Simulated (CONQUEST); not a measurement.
GaP:

```
CELL_PARAMETERS angstrom
3.84172 0.00000 0.00000
0.00000 6.33293 0.00000
0.00000 0.00000 6.65405
ATOMIC_POSITIONS crystal
Ga 0.01186 0.00722 0.67284
Ga 0.51186 0.00722 0.17284
Ga 0.49752 0.49551 0.83829
Ga 0.99752 0.49551 0.33829
P 0.49664 0.37193 0.16984
P 0.99664 0.37193 0.66984
P 0.49564 0.87401 0.83560
P 0.99564 0.87401 0.33560
```

The cell comes from a database or a generator and needn't be the stable form of this composition.

The cell isn't the ideal one: atoms moved at random, drawn with an rms of 0.05 Å.

Base run:

| Property | Result |
| --- | --- |
| Program | CONQUEST 1.3 |
| Functional | PBE |
| Potentials or basis | PseudoDojo NC PBE, DZP, multi-site functions of range 12 bohr, grid cutoff 120 Ha |
| k mesh | 7 × 4 × 4 |
| Occupations | fermi-dirac, width 0.05 eV |
| Spin | no spin polarisation |

Its results: band gap on the k mesh 1.23 eV; pressure 3.8 GPa; largest force 0.988 eV/Å.

Task: After a change of settings the same cell gave: band gap on the k mesh 2.53 eV; pressure 4.6 GPa; largest force 1.024 eV/Å. Which change was it?
A. potentials or basis from PseudoDojo NC PBE, DZP, multi-site functions of range 12 bohr, grid cutoff 120 Ha to PseudoDojo NC PBE, DZP, multi-site functions of range 8 bohr, grid cutoff 120 Ha
B. potentials or basis from PseudoDojo NC PBE, DZP, multi-site functions of range 12 bohr, grid cutoff 120 Ha to PseudoDojo NC PBE, DZP, multi-site functions of range 5 bohr, grid cutoff 120 Ha
C. potentials or basis from PseudoDojo NC PBE, DZP, multi-site functions of range 12 bohr, grid cutoff 120 Ha to PseudoDojo NC PBE, DZP, grid cutoff 120 Ha
D. potentials or basis from PseudoDojo NC PBE, DZP, multi-site functions of range 12 bohr, grid cutoff 120 Ha to PseudoDojo NC PBE, SZ, grid cutoff 120 Ha

Result: B.

Caveats: multi-site functions contract the basis, which raises the energy a little and makes forces and stress less exact; an odd mesh through Γ misses points on the zone boundary, where band edges often lie; the basis of atomic orbitals isn't converged, which shifts pressures, moduli and gaps; the box holds several primitive cells, so bands are folded and the points are those of the box's own zone (some runs).

Timing: 10 timed runs behind this (PBE single point) took 14 s to 2.9 min of wall time each (median 73 s), on one thread of AMD EPYC 9R45 (Zen 5). Launch command of the longest: `OMP_NUM_THREADS=1 Conquest`. The hosts were shared with other jobs, which can slow a run.
